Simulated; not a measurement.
# TaF3: hydrostatic pressure series

Theory: DFT PBEsol, scalar-relativistic, plane waves, PAW. Settings: 420 eV cutoff, 10×10×10 k-mesh, Gaussian smearing of 0.10 eV, no spin polarisation.

Starting point, cell and atoms relaxed:

```
CELL_PARAMETERS angstrom
4.07551 0.00000 0.00000
0.00000 4.07551 0.00000
0.00000 0.00000 4.07551
ATOMIC_POSITIONS crystal
Ta 0.00000 0.00000 0.00000
F 0.50000 0.00000 0.00000
F 0.00000 0.50000 0.00000
F 0.00000 0.00000 0.50000
```

Cell and atoms are relaxed at each pressure within the symmetry of the start, at zero temperature, so transitions that lower the symmetry aren't seen. The k-mesh given is that at zero pressure and may differ at others.

Spin–orbit coupling is left out, which can shift energies with elements as heavy as these.

Give the structure at 15 GPa.

```
CELL_PARAMETERS angstrom
3.93865 0.00000 0.00000
0.00000 3.93865 0.00000
0.00000 0.00000 3.93865
ATOMIC_POSITIONS crystal
Ta 0.00000 0.00000 0.00000
F 0.50000 0.00000 0.00000
F 0.00000 0.50000 0.00000
F 0.00000 0.00000 0.50000
```
The structure is cubic, space group Pm-3m (No. 221). Conventional cell: a = 3.939 Å, b = 3.939 Å, c = 3.939 Å, α = 90.00°, β = 90.00°, γ = 90.00°. Ta (site symmetry m-3m) is surrounded by 6 F at 1.97 Å. F (site symmetry 4/mmm) is surrounded by 2 Ta at 1.97 Å.

Cost: 7 of the runs behind this (inputs of 4 atoms) took 11 to 34 s of wall time each (median 14 s), on one thread of Arm Neoverse V1. For example: PBEsol cell relaxation, 18 s. Launch command of the longest: `dft run input.yaml --threads 1 --pin off --max-ram 2560MiB --backend cpu --events-out ev --progress --plain --runs-dir out`. The hosts were shared with other jobs. The program was a development build.
